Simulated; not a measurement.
Ru: competing structures

Computed with an electronic-structure code, DFT PBEsol, scalar-relativistic, plane waves, PAW. Settings: cutoff 420 eV, Γ-centred meshes no coarser than 0.19 Å⁻¹ for metals and 0.3 Å⁻¹ for insulators (2π included), Gaussian smearing.

These are static lattice energies at zero pressure. Only the structures computed here compete, so a lower one can exist. The k mesh leaves about 4 meV/atom of noise in metals. No run is spin-polarised.

| # | started from | space group | atoms | V (Å³/atom) | ΔE (meV/atom) | gap on mesh (eV) |
| --- | --- | --- | --- | --- | --- | --- |
| 1 | database cell | P6_3/mmc (No. 194) | 2 | 13.3 | 0 | 0.00 |
| 2 | samarium (9R) type | R-3m (No. 166) | 3 | 13.4 | 41 | 0.00 |
| 3 | dhcp type | P6_3/mmc (No. 194) | 4 | 13.4 | 84 | 0.00 |
| 4 | database cell | Fm-3m (No. 225) | 1 | 13.4 | 116 | 0.00 |
| 5 | omega type | P6/mmm (No. 191) | 3 | 13.6 | 277 | 0.00 |
| 6 | beta-tungsten (A15) type | Pm-3n (No. 223) | 8 | 13.7 | 423 | 0.00 |
| 7 | alpha-gallium type, changed | I4/mmm (No. 139) | 2 | 14.9 | 469 | 0.00 |
| 8 | black phosphorus type, changed | Cmce (No. 64) | 4 | 14.3 | 643 | 0.00 |
| 9 | bcc type | Im-3m (No. 229) | 1 | 13.7 | 667 | 0.00 |
| 10 | simple hexagonal type | P6/mmm (No. 191) | 1 | 14.5 | 911 | 0.00 |
| 11 | beta-tin type | I4_1/amd (No. 141) | 2 | 14.9 | 998 | 0.00 |
| 12 | alpha-boron type | R-3m (No. 166) | 12 | 18.2 | 1085 | 0.00 |
| 13 | simple cubic type | Pm-3m (No. 221) | 1 | 15.3 | 1223 | 0.00 |
| 14 | lonsdaleite type | P6_3/mmc (No. 194) | 4 | 19.0 | 1335 | 0.00 |
| 15 | diamond type | Fd-3m (No. 227) | 2 | 19.6 | 1370 | 0.00 |
| 16 | graphite type, changed | P6_3/mmc (No. 194) | 4 | 17.1 | 1482 | 0.00 |

The lowest structure: Space group P6_3/mmc (No. 194), hexagonal, a = 2.689 Å, c = 4.252 Å. Ru is coordinated by 12 Ru at 2.63–2.69 Å.

```
Ru
1.0
     2.68948    0.00000    0.00000
    -1.34474    2.32916    0.00000
     0.00000    0.00000    4.25194
Ru
2
Direct
  0.33333 0.66667 0.25000
  0.66667 0.33333 0.75000
```

The second: Space group R-3m (No. 166), trigonal, a = 2.686 Å, c = 19.232 Å. Around Ru on Wyckoff site a (1 atom of the primitive cell) lie 12 Ru at 2.66–2.69 Å; Ru on Wyckoff site c (2 atoms of the primitive cell) is coordinated by 12 Ru at 2.59–2.69 Å.

Run times: 27 of the runs behind this (PBEsol cell relaxation) needed 4 s to 4 min of wall time each (median 38 s), on 1 to 4 threads of various Arm Neoverse and Intel Xeon processors (where recorded). Some hosts were shared, and the program was a development build.
